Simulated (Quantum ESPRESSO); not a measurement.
# LaSb (Fm-3m) in Quantum ESPRESSO: settings compared

The runs below take LaSb through band structure, single point, equation of state, with PBEsol, LDA.

Program: Quantum ESPRESSO 7.5. These are calculated values, not measurements. Logs are shortened: lines on timing, memory, paths and dates and some standing lists are left out, and cuts for length are marked.

**1. The structure**

It takes space group Fm-3m (No. 225, cubic). The conventional cell has a = 6.490 Å, b = 6.490 Å, c = 6.490 Å, α = 90.00°, β = 90.00°, γ = 90.00°. Around La (site symmetry m-3m) lie 6 Sb at 3.25 Å. Around Sb (site symmetry m-3m) lie 6 La at 3.25 Å.

**2. Band structure, PBEsol**

pw.in

```
&CONTROL
  calculation = 'scf'
  prefix = 'pwscf'
  outdir = './tmp'
  pseudo_dir = './pseudo'
  tprnfor = .true.
  tstress = .true.
  disk_io = 'low'
/
&SYSTEM
  ibrav = 0
  nat = 2
  ntyp = 2
  ecutwfc = 45
  ecutrho = 360
  nbnd = 20
  occupations = 'smearing'
  smearing = 'fd'
  degauss = 0.00367493
/
&ELECTRONS
  conv_thr = 4d-10
  electron_maxstep = 120
  mixing_beta = 0.5
/
ATOMIC_SPECIES
La   138.9055 la_pbesol_v1.uspp.F.UPF
Sb   121.7600 sb_pbesol_v1.4.uspp.F.UPF
CELL_PARAMETERS angstrom
   0.0000000000    3.2450000000    3.2450000000
   3.2450000000    0.0000000000    3.2450000000
   3.2450000000    3.2450000000    0.0000000000
ATOMIC_POSITIONS crystal
La     0.0000000000    0.0000000000    0.0000000000
Sb     0.5000000000    0.5000000000    0.5000000000
K_POINTS automatic
7 7 7 0 0 0
```

bands.in

```
&CONTROL
  calculation = 'bands'
  prefix = 'pwscf'
  outdir = './tmp'
  pseudo_dir = './pseudo'
  disk_io = 'low'
  verbosity = 'high'
/
&SYSTEM
  ibrav = 0
  nat = 2
  ntyp = 2
  ecutwfc = 45
  ecutrho = 360
  nbnd = 20
  occupations = 'smearing'
  smearing = 'fd'
  degauss = 0.00367493
/
&ELECTRONS
  conv_thr = 1d-08
  electron_maxstep = 120
  mixing_beta = 0.5
  diago_full_acc = .true.
  startingwfc = 'random'
/
ATOMIC_SPECIES
La   138.9055 la_pbesol_v1.uspp.F.UPF
Sb   121.7600 sb_pbesol_v1.4.uspp.F.UPF
CELL_PARAMETERS angstrom
   0.0000000000    3.2450000000    3.2450000000
   3.2450000000    0.0000000000    3.2450000000
   3.2450000000    3.2450000000    0.0000000000
ATOMIC_POSITIONS crystal
La     0.0000000000    0.0000000000    0.0000000000
Sb     0.5000000000    0.5000000000    0.5000000000
K_POINTS crystal
60
 0.0000000000  0.0000000000  0.0000000000 1
 0.0625000000  0.0000000000  0.0625000000 1
 0.1250000000  0.0000000000  0.1250000000 1
 0.1875000000  0.0000000000  0.1875000000 1
 0.2500000000  0.0000000000  0.2500000000 1
 0.3125000000  0.0000000000  0.3125000000 1
 0.3750000000  0.0000000000  0.3750000000 1
 0.4375000000  0.0000000000  0.4375000000 1
 0.5000000000  0.0000000000  0.5000000000 1
 0.5000000000  0.0625000000  0.5625000000 1
 0.5000000000  0.1250000000  0.6250000000 1
 0.5000000000  0.1875000000  0.6875000000 1
 0.5000000000  0.2500000000  0.7500000000 1
 0.4375000000  0.3125000000  0.7500000000 1
 0.3750000000  0.3750000000  0.7500000000 1
 0.3375000000  0.3375000000  0.6750000000 1
 0.3000000000  0.3000000000  0.6000000000 1
 0.2625000000  0.2625000000  0.5250000000 1
 0.2250000000  0.2250000000  0.4500000000 1
 0.1875000000  0.1875000000  0.3750000000 1
 0.1500000000  0.1500000000  0.3000000000 1
 0.1125000000  0.1125000000  0.2250000000 1
 0.0750000000  0.0750000000  0.1500000000 1
 0.0375000000  0.0375000000  0.0750000000 1
 0.0000000000  0.0000000000  0.0000000000 1
 0.0625000000  0.0625000000  0.0625000000 1
 0.1250000000  0.1250000000  0.1250000000 1
 0.1875000000  0.1875000000  0.1875000000 1
 0.2500000000  0.2500000000  0.2500000000 1
 0.3125000000  0.3125000000  0.3125000000 1
 0.3750000000  0.3750000000  0.3750000000 1
 0.4375000000  0.4375000000  0.4375000000 1
 0.5000000000  0.5000000000  0.5000000000 1
 0.5250000000  0.4500000000  0.5250000000 1
 0.5500000000  0.4000000000  0.5500000000 1
 0.5750000000  0.3500000000  0.5750000000 1
 0.6000000000  0.3000000000  0.6000000000 1
 0.6250000000  0.2500000000  0.6250000000 1
 0.5833333333  0.2500000000  0.6666666667 1
 0.5416666667  0.2500000000  0.7083333333 1
 0.5000000000  0.2500000000  0.7500000000 1
 0.5000000000  0.2857142857  0.7142857143 1
 0.5000000000  0.3214285714  0.6785714286 1
 0.5000000000  0.3571428571  0.6428571429 1
 0.5000000000  0.3928571429  0.6071428571 1
 0.5000000000  0.4285714286  0.5714285714 1
 0.5000000000  0.4642857143  0.5357142857 1
 0.5000000000  0.5000000000  0.5000000000 1
 0.4821428571  0.4821428571  0.5357142857 1
 0.4642857143  0.4642857143  0.5714285714 1
 0.4464285714  0.4464285714  0.6071428571 1
 0.4285714286  0.4285714286  0.6428571429 1
 0.4107142857  0.4107142857  0.6785714286 1
 0.3928571429  0.3928571429  0.7142857143 1
 0.3750000000  0.3750000000  0.7500000000 1
 0.6250000000  0.2500000000  0.6250000000 1
 0.5937500000  0.1875000000  0.5937500000 1
 0.5625000000  0.1250000000  0.5625000000 1
 0.5312500000  0.0625000000  0.5312500000 1
 0.5000000000  0.0000000000  0.5000000000 1
```

Potentials or basis: GBRV 1.5 PBEsol.

Launch:

```bash
OMP_NUM_THREADS=1 mpirun -n 2 pw.x -nk 2 -in pw.in > pw.out
OMP_NUM_THREADS=1 mpirun -n 2 pw.x -nk 2 -in bands.in > bands.out
```

pw.out:

```text
This program is part of the open-source Quantum ESPRESSO suite
     for quantum simulation of materials; please cite
         "P. Giannozzi et al., J. Phys.:Condens. Matter 21 395502 (2009);
         "P. Giannozzi et al., J. Phys.:Condens. Matter 29 465901 (2017);
         "P. Giannozzi et al., J. Chem. Phys. 152 154105 (2020);
     in publications or presentations arising from this work. More details at

     Message from routine setup:
     using ibrav=0 with symmetry is DISCOURAGED, use correct ibrav instead

     K-points division:     npool     =       2
     Subspace diagonalization in iterative solution of the eigenvalue problem:
     a serial algorithm will be used

     G-vector sticks info
     --------------------
     sticks:   dense  smooth     PW     G-vecs:    dense   smooth      PW
     Sum        1879     931    283                53377    18883    3119

     Using Slab Decomposition

     bravais-lattice index     =            0
     lattice parameter (alat)  =       8.6722  a.u.
     unit-cell volume          =     461.1802 (a.u.)^3
     number of atoms/cell      =            2
     number of atomic types    =            2
     number of electrons       =        26.00
     number of Kohn-Sham states=           20
     kinetic-energy cutoff     =      45.0000  Ry
     charge density cutoff     =     360.0000  Ry
     scf convergence threshold =      4.0E-10
     mixing beta               =       0.5000
     number of iterations used =            8  plain     mixing
     Exchange-correlation= SLA  PW   PSX  PSC
                           (   1   4  10   8   0   0   0)

     celldm(1)=   8.672186  celldm(2)=   0.000000  celldm(3)=   0.000000
     celldm(4)=   0.000000  celldm(5)=   0.000000  celldm(6)=   0.000000

     crystal axes: (cart. coord. in units of alat)
               a(1) = (   0.000000   0.707107   0.707107 )
               a(2) = (   0.707107   0.000000   0.707107 )
               a(3) = (   0.707107   0.707107   0.000000 )

     reciprocal axes: (cart. coord. in units 2 pi/alat)
               b(1) = ( -0.707107  0.707107  0.707107 )
               b(2) = (  0.707107 -0.707107  0.707107 )
               b(3) = (  0.707107  0.707107 -0.707107 )

     PseudoPot. # 1 for La read from file:
     la_pbesol_v1.uspp.F.UPF
     Pseudo is Ultrasoft + core correction, Zval = 11.0
     Generated by new atomic code, or converted to UPF format
     Using radial grid of  995 points,  8 beta functions with:
                l(1) =   0
                l(2) =   0
                l(3) =   1
                l(4) =   1
                l(5) =   2
                l(6) =   2
                l(7) =   3
                l(8) =   3
     Q(r) pseudized with  8 coefficients,  rinner =    1.700   1.700   1.700
                                                       1.700   1.700   1.700
                                                       1.700

     PseudoPot. # 2 for Sb read from file:
     sb_pbesol_v1.4.uspp.F.UPF
     Pseudo is Ultrasoft + core correction, Zval = 15.0
     Generated by new atomic code, or converted to UPF format
     Using radial grid of  891 points,  6 beta functions with:
                l(1) =   0
                l(2) =   0
                l(3) =   1
                l(4) =   1
                l(5) =   2
                l(6) =   2
     Q(r) pseudized with  8 coefficients,  rinner =    1.350   1.350   1.350
                                                       1.350   1.350

     atomic species   valence    mass     pseudopotential
     La               11.00   138.90550     La( 1.00)
     Sb               15.00   121.76000     Sb( 1.00)

     48 Sym. Ops., with inversion, found

   Cartesian axes

     site n.     atom                  positions (alat units)
         1        La     tau(   1) = (   0.0000000   0.0000000   0.0000000  )
         2        Sb     tau(   2) = (   0.7071068   0.7071068   0.7071068  )

     number of k points=    20  Fermi-Dirac smearing, width (Ry)=  0.0037
                       cart. coord. in units 2pi/alat
        k(    1) = (   0.0000000   0.0000000   0.0000000), wk =   0.0058309
        k(    2) = (   0.1010153   0.1010153  -0.1010153), wk =   0.0466472
        k(    3) = (   0.2020305   0.2020305  -0.2020305), wk =   0.0466472
        k(    4) = (   0.3030458   0.3030458  -0.3030458), wk =   0.0466472
        k(    5) = (   0.2020305  -0.0000000   0.0000000), wk =   0.0349854
        k(    6) = (   0.3030458   0.1010153  -0.1010153), wk =   0.1399417
[... 12 lines left out ...]
        k(   19) = (  -0.1010153  -0.5050763   0.7071068), wk =   0.1399417
        k(   20) = (   0.0000000  -0.4040610   0.6060915), wk =   0.1399417

     Dense  grid:    53377 G-vectors     FFT dimensions: (  54,  54,  54)

     Smooth grid:    18883 G-vectors     FFT dimensions: (  40,  40,  40)

     Check: negative core charge=   -0.000002

     Initial potential from superposition of free atoms

     starting charge      24.9706, renormalised to      26.0000

     negative rho (up, down):  7.974E-02 0.000E+00
     Starting wfcs are   29 randomized atomic wfcs

     Self-consistent Calculation

     iteration #  1     ecut=    45.00 Ry     beta= 0.50
     Davidson diagonalization with overlap
     ethr =  1.00E-02,  avg # of iterations =  2.1

     negative rho (up, down):  6.778E-02 0.000E+00

     total energy              =    -286.88169688 Ry
     estimated scf accuracy    <       0.43273368 Ry

     iteration #  2     ecut=    45.00 Ry     beta= 0.50
     Davidson diagonalization with overlap
     ethr =  1.66E-03,  avg # of iterations =  2.0
[... 78 lines left out ...]
     iteration # 11     ecut=    45.00 Ry     beta= 0.50
     Davidson diagonalization with overlap
     ethr =  4.55E-12,  avg # of iterations =  3.3

     negative rho (up, down):  5.681E-02 0.000E+00

     End of self-consistent calculation

          k = 0.0000 0.0000 0.0000 (  2397 PWs)   bands (ev):

   -22.8643 -17.9153 -17.9153 -17.8870 -17.8870 -17.8870  -6.4264  -6.4264
    -6.4264   0.7276   9.9445   9.9445   9.9445  10.9589  10.9589  10.9589
    11.6804  11.6804  11.8107  12.2130

          k = 0.1010 0.1010-0.1010 (  2340 PWs)   bands (ev):

   -22.8609 -17.9156 -17.9156 -17.8868 -17.8866 -17.8866  -6.4954  -6.4274
    -6.4274   0.9432   8.9435   9.3313   9.3313  11.0643  11.1974  11.1974
    11.9554  11.9555  11.9768  12.2254
[... 7 lines left out ...]
          k = 0.3030 0.3030-0.3030 (  2355 PWs)   bands (ev):

   -22.8470 -17.9172 -17.9172 -17.8864 -17.8854 -17.8854  -6.7536  -6.4311
    -6.4311   1.9681   6.5811   8.1144   8.1144  11.5774  11.8993  11.8993
    12.1150  12.1150  12.1819  12.2240

          k = 0.2020-0.0000 0.0000 (  2337 PWs)   bands (ev):

   -22.8599 -17.9160 -17.9149 -17.8871 -17.8863 -17.8863  -6.4832  -6.4447
    -6.4447   0.9878   8.4471   9.5835   9.5835  10.5034  11.5428  11.5428
    11.7649  11.9854  11.9898  12.2508

          k = 0.3030 0.1010-0.1010 (  2339 PWs)   bands (ev):

   -22.8540 -17.9159 -17.9152 -17.8870 -17.8858 -17.8857  -6.5910  -6.4572
    -6.4464   1.3351   7.6463   8.8415   9.0647  10.6314  11.7584  11.8131
    11.9897  12.0625  12.1084  12.2328
[... 19 lines left out ...]
          k =-0.0000-0.2020 0.2020 (  2347 PWs)   bands (ev):

   -22.8562 -17.9166 -17.9152 -17.8867 -17.8863 -17.8860  -6.5633  -6.4648
    -6.4183   1.2353   8.0166   8.6918   9.1016  11.2562  11.2656  11.7395
    11.9184  12.0818  12.0851  12.2145

          k = 0.4041-0.0000 0.0000 (  2365 PWs)   bands (ev):

   -22.8511 -17.9144 -17.9139 -17.8875 -17.8851 -17.8851  -6.5923  -6.4865
    -6.4865   1.3461   7.5177   9.3709   9.3709   9.8519  11.9164  11.9682
    11.9682  12.0189  12.1276  12.3933

          k = 0.5051 0.1010-0.1010 (  2356 PWs)   bands (ev):

   -22.8468 -17.9147 -17.9117 -17.8874 -17.8846 -17.8845  -6.6520  -6.5122
    -6.4954   1.4817   7.5751   8.6799   9.0490  10.2565  11.9706  11.9886
    12.0469  12.0534  12.1641  12.2611

          k =-0.1010-0.5051 0.5051 (  2354 PWs)   bands (ev):

   -22.8442 -17.9158 -17.9112 -17.8866 -17.8849 -17.8845  -6.6697  -6.5617
    -6.4774   1.6697   7.4669   8.2177   8.5492  10.9870  11.9157  11.9292
    12.0562  12.0898  12.1780  12.2075

          k = 0.0000-0.4041 0.4041 (  2333 PWs)   bands (ev):

   -22.8453 -17.9169 -17.9126 -17.8858 -17.8856 -17.8849  -6.6642  -6.5654
    -6.4458   1.7741   7.0863   8.2429   8.3471  11.7178  11.7643  11.7907
    12.0162  12.1120  12.1742  12.1930

          k = 0.6061-0.0000 0.0000 (  2349 PWs)   bands (ev):

   -22.8452 -17.9139 -17.9083 -17.8878 -17.8840 -17.8840  -6.6646  -6.5205
    -6.5205   1.3292   8.0047   9.4188   9.4188   9.4660  11.9874  12.0186
    12.0625  12.0625  12.1727  12.5266

          k =-0.0000-0.6061 0.6061 (  2356 PWs)   bands (ev):

   -22.8441 -17.9145 -17.9081 -17.8875 -17.8841 -17.8840  -6.6595  -6.5563
    -6.5126   1.4063   8.1886   8.5521   9.1163  10.1335  11.9766  11.9982
    12.0636  12.0764  12.1772  12.2761

          k = 0.4041 0.2020 0.0000 (  2359 PWs)   bands (ev):

   -22.8490 -17.9160 -17.9138 -17.8869 -17.8853 -17.8851  -6.6399  -6.5107
    -6.4507   1.5593   7.3222   8.5236   8.7301  10.8600  11.9002  11.9391
    11.9828  12.0915  12.1526  12.2177

          k =-0.2020-0.4041 0.6061 (  2352 PWs)   bands (ev):

   -22.8450 -17.9163 -17.9124 -17.8862 -17.8855 -17.8846  -6.6825  -6.5344
    -6.4684   1.7389   7.2044   8.2417   8.4050  11.3314  11.7905  11.9627
    12.0437  12.1043  12.1761  12.1960

          k =-0.1010-0.5051 0.7071 (  2351 PWs)   bands (ev):

   -22.8443 -17.9151 -17.9094 -17.8871 -17.8847 -17.8840  -6.6507  -6.5479
    -6.5175   1.5072   7.9021   8.5396   8.6127  10.6757  11.9062  12.0165
    12.0463  12.0825  12.1748  12.2254

          k = 0.0000-0.4041 0.6061 (  2335 PWs)   bands (ev):

   -22.8435 -17.9159 -17.9096 -17.8862 -17.8854 -17.8840  -6.6123  -6.6097
    -6.5069   1.6238   7.7353   8.2541   8.4360  11.2694  11.7005  12.0126
    12.0421  12.0955  12.1770  12.1887

     the Fermi energy is     9.6446 ev

!    total energy              =    -286.97494498 Ry
     estimated scf accuracy    <          1.1E-11 Ry
     smearing contrib. (-TS)   =      -0.00019280 Ry
     internal energy E=F+TS    =    -286.97475218 Ry

     The total energy is F=E-TS. E is the sum of the following terms:
     one-electron contribution =     -97.67486357 Ry
     hartree contribution      =      61.84583212 Ry
     xc contribution           =     -92.47620418 Ry
     ewald contribution        =    -158.66951655 Ry

     convergence has been achieved in  11 iterations

     negative rho (up, down):  5.681E-02 0.000E+00

     Forces acting on atoms (cartesian axes, Ry/au):

     atom    1 type  1   force =     0.00000000   -0.00000000   -0.00000000
     atom    2 type  2   force =     0.00000000   -0.00000000    0.00000000

     Total force =     0.000000     Total SCF correction =     0.000000

     Computing stress (Cartesian axis) and pressure

     negative rho (up, down):  5.681E-02 0.000E+00
          total   stress  (Ry/bohr**3)                   (kbar)     P=      -10.36
  -0.00007042  -0.00000000  -0.00000000          -10.36       -0.00       -0.00
  -0.00000000  -0.00007042  -0.00000000           -0.00      -10.36       -0.00
  -0.00000000  -0.00000000  -0.00007042           -0.00       -0.00      -10.36

=------------------------------------------------------------------------------=
   JOB DONE.
=------------------------------------------------------------------------------=
```

Wall time 73 s (2 MPI ranks of Arm Neoverse V1, shared host); peak memory 0.64 GiB.

Results:

```
Free energy            : -3904.4930 eV
Pressure               : -1.0 GPa
Band gap on the k mesh : none (metal or under the smearing width)
```

Levels at the corners of the path, in eV from the Fermi level:
| point | band 9 | band 10 | band 11 | band 12 | band 13 | band 14 | band 15 | band 16 | band 17 | band 18 |
| --- | --- | --- | --- | --- | --- | --- | --- | --- | --- | --- |
| Γ | -16.07 | -8.92 | 0.30 | 0.30 | 0.30 | 1.31 | 1.31 | 1.31 | 2.04 | 2.04 |
| X | -16.17 | -8.34 | -1.46 | -0.23 | -0.21 | -0.21 | 2.35 | 2.37 | 2.43 | 2.43 |
| W | -16.18 | -8.05 | -1.71 | -1.34 | -1.34 | 1.86 | 1.86 | 2.40 | 2.40 | 2.45 |
| K | -16.13 | -8.07 | -1.80 | -1.44 | -0.94 | 1.09 | 2.29 | 2.30 | 2.41 | 2.44 |
| Γ | -16.07 | -8.92 | 0.30 | 0.30 | 0.30 | 1.31 | 1.31 | 1.31 | 2.04 | 2.04 |
| L | -16.08 | -7.59 | -3.20 | -1.59 | -1.59 | 2.00 | 2.28 | 2.28 | 2.47 | 2.47 |
| U | -16.13 | -8.07 | -1.80 | -1.44 | -0.94 | 1.09 | 2.29 | 2.30 | 2.41 | 2.44 |
| W | -16.18 | -8.05 | -1.71 | -1.34 | -1.34 | 1.86 | 1.86 | 2.40 | 2.40 | 2.45 |
| L | -16.08 | -7.59 | -3.20 | -1.59 | -1.59 | 2.00 | 2.28 | 2.28 | 2.47 | 2.47 |
| K | -16.13 | -8.07 | -1.80 | -1.44 | -0.94 | 1.09 | 2.29 | 2.30 | 2.41 | 2.44 |
| U | -16.13 | -8.07 | -1.80 | -1.44 | -0.94 | 1.09 | 2.29 | 2.30 | 2.41 | 2.44 |
| X | -16.17 | -8.34 | -1.46 | -0.23 | -0.21 | -0.21 | 2.35 | 2.37 | 2.43 | 2.43 |

Caveat: some levels on the path didn't converge; spin-orbit coupling is left out, which moves the levels of the heavy elements.

(Continued in part 2 of 2.)
